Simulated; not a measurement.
The system is NbIr.

```
CELL_PARAMETERS angstrom
2.85035 0.00000 0.00000
0.00000 2.85035 0.00000
0.00000 0.00000 3.86100
ATOMIC_POSITIONS crystal
Ir 0.00000 0.00000 0.00000
Nb 0.50000 0.50000 0.50000
```

```yaml
Program: an electronic-structure code
Task: relaxation of cell and atoms
Functional: LDA
Potentials_or_basis: built-in PAW
Cutoff: "420 eV (not typed: the program's choice for these potentials)"
k_mesh: 9 × 9 × 7
Occupations: fermi-dirac, width 0.05 eV
Spin: no spin polarisation
```

At the start: volume 15.68 Å³/atom.

Task: Where does the relaxation end?

Result: It ends after 5 steps and the volume is 15.27 Å³/atom (-2.7 %); space group P4/mmm (No. 123, to 0.05 Å).

Step by step:
```
step  energy change (eV)  largest force (eV/Å)  volume (Å³)
   1              0.0000                0.0000        31.37
   2             -0.0211                0.0000        30.63
   3             -0.0215                0.0000        30.53
   4             -0.0215                0.0000        30.53
   5             -0.0213                0.0000        30.53
```

Final structure:
```xyz
2
Lattice="2.8131 0.0000 0.0000 0.0000 2.8131 0.0000 0.0000 0.0000 3.8586" Properties=species:S:1:pos:R:3 pbc="T T T"
Ir    0.0000    0.0000    0.0000
Nb    1.4065    1.4065    1.9293
```

Caveat: the plane-wave basis is chosen anew once the cell has moved, so the energies of steps on either side of that aren't comparable; the PAW data sets come from PBE, with cores solved anew for the run's functional, which leaves a small shift of forces and pressure.

Time and hardware: the LDA cell relaxation behind this (2 atoms in its input) took 6.9 s of wall time on 2 threads of Arm Neoverse V1, with a peak memory of 0.33 GiB. The command was `dft run input.yaml --threads 2 --pin off --max-ram 5632MiB --backend cpu --events-out ev --progress --plain --runs-dir out`. The host was shared, so the time is rough. The program was a development build.
